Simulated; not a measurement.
**CdAg: do energies and stresses tell the same story?**

Method: DFT r2SCAN, scalar-relativistic, plane waves, PAW.

Plane waves to 500 eV, a k mesh through Γ of 12×12×12 on the computed 2-atom cell and Gaussian smearing (0.10 eV); no spin polarisation.

Relaxed cell: Pm-3m, a = 3.346 Å, b = 3.346 Å, c = 3.346 Å, α = 90.00°, β = 90.00°, γ = 90.00°, 2 atoms in the primitive cell. Whether it is the stable form of this composition wasn't checked.

Energies at zero smearing and pressures from the stress tensor, at volumes with shape and atoms relaxed:
```json
{"V (Å³/atom)": "16.489", "E − E(first) (meV/atom)": "0.00", "P (GPa)": "15.83"}
{"V (Å³/atom)": "17.051", "E − E(first) (meV/atom)": "-46.15", "P (GPa)": "10.63"}
{"V (Å³/atom)": "17.613", "E − E(first) (meV/atom)": "-75.74", "P (GPa)": "6.36"}
{"V (Å³/atom)": "18.176", "E − E(first) (meV/atom)": "-91.69", "P (GPa)": "2.85"}
{"V (Å³/atom)": "18.738", "E − E(first) (meV/atom)": "-96.44", "P (GPa)": "-0.03"}
{"V (Å³/atom)": "19.300", "E − E(first) (meV/atom)": "-92.02", "P (GPa)": "-2.39"}
{"V (Å³/atom)": "19.862", "E − E(first) (meV/atom)": "-80.11", "P (GPa)": "-4.31"}
{"V (Å³/atom)": "20.612", "E − E(first) (meV/atom)": "-54.98", "P (GPa)": "-6.32"}
```

Task: Check P = −dE/dV between neighbouring volumes, and get the bulk modulus from the pressures alone.

Result: With 1 eV/Å³ = 160.2 GPa:
```
middle V (Å³/atom)  −ΔE/ΔV (GPa) mean P (GPa)
            16.770        13.154        13.227
            17.332         8.432         8.492
            17.895         4.547         4.601
            18.457         1.353         1.407
            19.019        -1.258        -1.210
            19.581        -3.395        -3.349
            20.237        -5.372        -5.316
```

The two differ by 0.07 GPa at most. The mean of two end pressures misses the average over a step by about ΔV² P″/12, up to 0.08 GPa here; with that taken off 0.01 GPa remains. Around V = 18.738 Å³/atom, the two neighbours give B = −V ΔP/ΔV = 18.738 × 5.23 / 1.124 = 87.2 GPa, against B0 = 86.9 GPa from the Birch–Murnaghan fit of the energies.

Wall-clock times with 2 atoms in the input, where recorded: r2SCAN single point (8 runs), 5.8 to 28 s each; r2SCAN cell relaxation, 35 s. They ran on one thread of Arm Neoverse V2. Launch command: `dft run input.yaml --threads 1 --pin off --max-ram 2560MiB --backend cpu --events-out ev --progress --plain --runs-dir out`. This isn't a like-for-like benchmark. The hosts were shared with other jobs. The program was a development build.
